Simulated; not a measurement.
AlIn₂N₃: the gap against volume

AlIn₂N₃, Cmc2_1, a = 10.291 Å, b = 5.923 Å, c = 5.500 Å. The structure is a Materials Project entry; whether it is the stable form wasn't checked. The program: PBE, PAW, 420 eV, Γ-centred 6×6×6 mesh on 12 atoms, Gaussian smearing 0.02 eV; no spin polarisation. Shape and atoms are relaxed at each volume; x = ln(V/V0) with V0 = 13.968 Å³/atom. The gap is read at the mesh points alone.

```
      x gap y (eV)
-0.1278       1.434
-0.0943       1.290
-0.0619       1.151
-0.0305       1.015
 0.0000       0.885
 0.0296       0.758
 0.0583       0.635
 0.0953           ?
```

Fit a straight line to the other rows, give the volume deformation potential of the gap and its pressure coefficient, and predict the missing gap. B0 = 143.5 GPa.

Means x = -0.03237, y = 1.0240; Σ(Δx)² = 0.02693, ΣΔxΔy = -0.1156; the slope is their ratio. y = 0.8850 − 4.294 x. The slope is the deformation potential a = dE_g/d ln V = -4.29 eV, and dE_g/dP = −a/B0 = 29.9 meV/GPa. At x = 0.0953 the fit asked for gives 0.476 eV. The run gave 0.479 eV, so the fit is 0.003 eV too low, a small miss on the scale of the series.

Semilocal functionals give gaps under the measured ones; changes of the gap mostly carry over better.

Wall time of the runs with 12 atoms in the input, where recorded: PBE cell relaxation, 35 s on 2 threads of AMD EPYC 9R45 (Zen 5); PBE fixed-volume relaxation (7 runs), 55 to 84 s each on 2 threads of Intel Xeon 6975P-C (Granite Rapids). The times give a sense of scale, and aren't a controlled comparison. The hosts were shared, so the times are rough. The program was a development build.
